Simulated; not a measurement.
Crystal: TlBi2.

```
Bi Tl
1.0
     5.70866    0.00000    0.00000
    -2.85433    4.94385    0.00000
     0.00000    0.00000    3.39376
Bi Tl
2 1
Direct
  0.33333 0.66667 0.50000
  0.66667 0.33333 0.50000
  0.00000 0.00000 0.00000
```

The cell is a database's computed one.

```yaml
Program: an electronic-structure code
Task: relaxation of cell and atoms
Functional: revPBE
Potentials_or_basis: built-in PAW
Cutoff: "420 eV (not typed: the program's choice for these potentials)"
k_mesh: 6 × 6 × 8
Occupations: fermi-dirac, width 0.05 eV
Spin: no spin polarisation
```

At the start: volume 31.93 Å³/atom.

**Question.** How do energy, volume and symmetry change on relaxing?

**Answer.** It ends after 5 steps and the volume is 33.48 Å³/atom (+4.9 %); space group P6/mmm (No. 191, to 0.05 Å).

The path:
| step | energy change (eV) | largest force (eV/Å) | volume (Å³) |
| --- | --- | --- | --- |
| 1 | 0.0000 | 0.0000 | 95.78 |
| 2 | -0.0253 | 0.0000 | 100.69 |
| 3 | -0.0256 | 0.0000 | 100.46 |
| 4 | -0.0257 | 0.0000 | 100.43 |
| 5 | -0.0267 | 0.0000 | 100.43 |

Final structure:
```
Bi Tl
1.0
     5.81062    0.00000    0.00000
    -2.90531    5.03214    0.00000
     0.00000    0.00000    3.43461
Bi Tl
2 1
Direct
  0.33333 0.66667 0.50000
  0.66667 0.33333 0.50000
  0.00000 0.00000 0.00000
```

Caveat: the plane-wave basis is chosen anew once the cell has moved, so the energies of steps on either side of that aren't comparable; the PAW data sets come from PBE, with cores solved anew for the run's functional, which leaves a small shift of forces and pressure.

The revPBE cell relaxation behind this (3 atoms in its input) took 4.4 s (wall time) on 2 threads of AMD EPYC 9R45 (Zen 5), with a peak memory of 0.49 GiB. The command was `dft run input.yaml --threads 2 --pin off --max-ram 5632MiB --backend cpu --events-out ev --progress --plain --runs-dir out`. The host was shared, so the time is rough. The program was a development build.
